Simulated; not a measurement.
## Substitutions in Y

Level of theory: DFT r2SCAN, scalar-relativistic, plane waves, PAW. Run with 500 eV cutoff, 14×14×14 k-mesh, Gaussian smearing of 0.10 eV, no spin polarisation.

Starting point, cell and atoms relaxed:

```
Y
1.0
     0.00000    2.55045    2.55045
     2.55045    0.00000    2.55045
     2.55045    2.55045    0.00000
Y
1
Direct
  0.00000 0.00000 0.00000
```

Each substitution replaces an element on all its sites; cell and atoms are then relaxed within the symmetry of the start. The crystals needn't be the stable forms of their compositions. Mesh and smearing follow each crystal's size and gap, and collinear spin was kept, from parallel moments, in Fe, V, Cr alone; the others ran without spin polarisation.

With moments and this functional the run may sit in a state above the lowest one. A cell with an odd number of electrons and no spin polarisation is a metal by construction and may be lower with spin. Spin-orbit coupling is left out, which matters for the bands and energies of heavy elements. Starting moments were lost in some runs.

Question: Rank these by volume per atom, smallest first.
A. Y (the start)
B. Cr (Y→Cr)
C. Sr (Y→Sr)
D. Fe (Y→Fe)
E. Sb (Y→Sb)
F. V (Y→V)

Answer: D (12.13 Å³), F (13.73 Å³), B (17.29 Å³), E (27.16 Å³), A (33.18 Å³), C (56.73 Å³).

Cost: 6 of the runs behind this (r2SCAN cell relaxation) needed 11 to 41 s of wall time each (median 24 s), on one thread of Arm Neoverse V1 or Intel Xeon Platinum 8488C (Sapphire Rapids). Launch command: `dft run input.yaml --threads 1 --pin off --max-ram 2560MiB --backend cpu --events-out ev --progress --plain --runs-dir out`. The hosts were shared, so the times are rough. The program was a development build.
